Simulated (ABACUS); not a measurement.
The system is Ti3InC.

```
In Ti C
1.0
     4.23556    0.00000    0.00000
     0.00000    4.23556    0.00000
     0.00000    0.00000    4.23556
In Ti C
1 3 1
Cartesian
  0.0000 0.0000 0.0000
  0.0000 2.1178 2.1178
  2.1178 0.0000 2.1178
  2.1178 2.1178 0.0000
  2.1178 2.1178 2.1178
```

The cell comes from a database or a generator and needn't be the stable form of this composition.

```yaml
Program: ABACUS 3.10.1
Task: single point
Functional: PBE
Potentials_or_basis: PseudoDojo NC SR 0.4.1 PBE standard
Cutoff: 1143 eV
Density_cutoff: 4572 eV
Basis: plane waves
k_mesh: 6 × 6 × 6
Occupations: fermi-dirac, width 0.05 eV
Spin: no spin polarisation
```

On this cell: pressure 1.2 GPa; largest force zero by symmetry; band gap on the k mesh none (metal or under the smearing width).

The same run follows on a disturbed copy (atoms moved at random, drawn with an rms of 0.05 Å):

```
In Ti C
1.0
     4.23556    0.00000    0.00000
     0.00000    4.23556    0.00000
     0.00000    0.00000    4.23556
In Ti C
1 3 1
Direct
  0.99771 0.99381 0.01388
  0.99149 0.51054 0.48932
  0.50464 0.00004 0.50156
  0.49853 0.49600 0.99411
  0.49696 0.50698 0.50931
```

What does the disturbed cell give?

The energy (extrapolated to zero smearing) moves by +18.1 meV/atom; pressure 1.7 GPa; largest force 0.990 eV/Å; band gap on the k mesh none (metal or under the smearing width).

Forces in eV/Å, atoms in the order of the input:
```
In   0.092  0.326 -0.489
Ti   0.566 -0.543  0.522
Ti  -0.332  0.475 -0.114
Ti  -0.019  0.208  0.898
C   -0.307 -0.467 -0.817
```

Stress tensor (GPa, compression positive):
```
 1.38  0.02 -0.14
 0.02  1.73 -0.39
-0.14 -0.39  2.05
```

Caveats: there are fewer bands than atomic start orbitals, so a level may be missed at k points of high symmetry.

Time and hardware: of two timed runs behind this (PBE single point; inputs of 5 atoms), the shorter took 19 s of wall time and the longer 1.9 min, on 4 MPI ranks of Intel Xeon Platinum 8581C (Emerald Rapids). Launch command: `OMP_NUM_THREADS=1 mpirun -np 4 abacus > log`. The hosts were shared, so the times are rough.
